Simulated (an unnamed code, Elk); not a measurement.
**Density of states of YS**

```yaml
crystal:
  lattice:
    - [0.00000, 2.74365, 2.74365]
    - [2.74365, 0.00000, 2.74365]
    - [2.74365, 2.74365, 0.00000]
  atoms:
    - { symbol: Y, position: [0.50000, 0.50000, 0.50000] }
    - { symbol: S, position: [0.00000, 0.00000, 0.00000] }
```

The cell is COD entry 1539528, as deposited and not checked against the literature; nothing was relaxed.

Spin polarisation is left out, and whether a magnetic state lies lower isn't shown here.

Computed with DFT, PBE, all-electron APW+lo, Dirac cores, scalar-relativistic bands (Elk 11.2.3 with local patches).

Numerical set-up: a Γ-centred 9×9×9 k mesh, Fermi–Dirac smearing of 0.0136 eV, R·Kmax = 8 on the mean sphere radius, lmax = 10, no spin polarisation; local orbitals for empty d or f shells were added to the species files; the unnamed code's LAPW agrees with Elk's plain run of this crystal in finding no gap (where the two part, Elk's levels and gaps are left out).

States per eV and cell, averaged over 0.4 eV, from -7.4 to 5.9 eV, with energies (bin centres) from the Fermi level; empty bins are left out. The partial columns, the largest 5 alone, are parts inside the muffin-tin spheres by angular momentum, or the part between the spheres (interstitial), summed over atoms of an element.

```
E (eV)  total  interstitial   Y d   S p   S d   Y p
  -7.4   0.01          0.00  0.00  0.00  0.00  0.00
  -7.0   0.25          0.12  0.01  0.10  0.00  0.00
  -6.6   1.03          0.47  0.05  0.43  0.00  0.01
  -6.2   1.79          0.79  0.09  0.77  0.00  0.04
  -5.8   1.40          0.60  0.06  0.63  0.00  0.05
  -5.4   2.20          0.83  0.19  1.08  0.00  0.07
  -5.0   4.23          1.51  0.41  2.15  0.01  0.11
  -4.7   2.82          0.99  0.22  1.49  0.01  0.08
  -4.3   1.39          0.47  0.09  0.78  0.00  0.04
  -3.9   0.40          0.12  0.02  0.23  0.00  0.01
  -3.5   0.05          0.02  0.00  0.03  0.00  0.00
  -2.3   0.01          0.00  0.00  0.00  0.00  0.00
  -2.0   0.10          0.05  0.03  0.00  0.01  0.00
  -1.6   0.24          0.13  0.08  0.01  0.01  0.00
  -1.2   0.37          0.19  0.13  0.02  0.02  0.00
  -0.8   0.50          0.25  0.18  0.04  0.03  0.00
  -0.4   0.73          0.35  0.27  0.05  0.04  0.00
   0.0   0.97          0.45  0.37  0.07  0.05  0.00
   0.4   1.13          0.52  0.44  0.09  0.06  0.00
   0.7   1.16          0.51  0.47  0.07  0.07  0.01
   1.1   1.07          0.44  0.47  0.04  0.07  0.01
   1.5   1.26          0.47  0.61  0.05  0.08  0.01
   1.9   2.23          0.77  1.13  0.12  0.13  0.01
   2.3   2.76          0.90  1.45  0.16  0.14  0.02
   2.7   2.74          0.82  1.52  0.14  0.12  0.02
   3.1   3.08          0.92  1.65  0.16  0.15  0.03
   3.4   3.15          0.94  1.65  0.19  0.13  0.05
   3.8   2.43          0.74  1.24  0.14  0.11  0.06
   4.2   1.62          0.55  0.69  0.10  0.11  0.07
   4.6   1.11          0.40  0.41  0.08  0.09  0.05
   5.0   0.71          0.27  0.20  0.07  0.07  0.04
   5.4   1.00          0.39  0.24  0.11  0.11  0.05
   5.8   1.72          0.62  0.51  0.19  0.19  0.09
```

Which of the resolved shells contributes most within 0.3 eV of the Fermi level?

Y d, with 38 % of all states there; S p follows with 8 %.

Wall-clock times with 2 atoms in the input: unnamed code, 4.5 s on one thread (processor not recorded). Time covers all that its run computed. Some hosts were shared, so times are rough. The unnamed code was a development build.
